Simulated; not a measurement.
## Which way does ZrO2 + HfS2 ⇌ ZrS2 + HfO2 run?

Plane-wave DFT with scalar-relativistic PAW potentials, cutoff 420 eV, Γ-centred meshes chosen by cell and gap, Gaussian smearing with energies taken to zero width. Every cell was relaxed (cell and atoms) in a run of its own, within the symmetry of its start. Functional: PBEsol.

Total energies hold large constants for each element; a whole number of eV per atom of each element is taken off below, which cancels in a balanced reaction.

| compound | lowest structure computed | structures tried | V (Å³/atom) | gap on mesh (eV) | E (eV per formula unit, common shift removed) |
| --- | --- | --- | --- | --- | --- |
| ZrO2 | P2_1/c | 5 | 11.63 | 3.59 | -10.7722 |
| HfS2 | P-3m1 | 1 | 22.15 | 0.93 | -4.5745 |
| ZrS2 | P-3m1 | 1 | 22.36 | 0.77 | -4.1556 |
| HfO2 | P2_1/c | 4 | 11.43 | 3.97 | -11.2880 |

Problem. Work out the reaction energy at 0 K.

Solution. ΔE = E(ZrS2) + E(HfO2) − E(ZrO2) − E(HfS2) = -0.097 eV, or -9.4 kJ per mole of reaction (-16.2 meV/atom). The right side is lower: Zr takes S and Hf takes O. All four are computed as solids; where they are solids at ordinary conditions entropy changes little. A lower structure that wasn't tried would shift the value, and mixed crystals may lie lower than either side.

Spin-orbit coupling is left out, which matters for the bands of heavy elements. Each cell of HfS2, ZrS2 holds layers, and where no dispersion correction was added their binding is poorly described.

Timing: 4 timed runs behind this (PBEsol cell relaxation; inputs of 3 to 12 atoms) took 49 s to 3.3 min of wall time each, on 1 to 4 threads of Arm Neoverse V1 or Arm Neoverse V2. Launch command of the longest: `dft run input.yaml --threads 4 --pin off --max-ram 12288MiB --backend cpu --events-out ev --progress --plain --runs-dir out`. The hosts were shared, and the program was a development build.
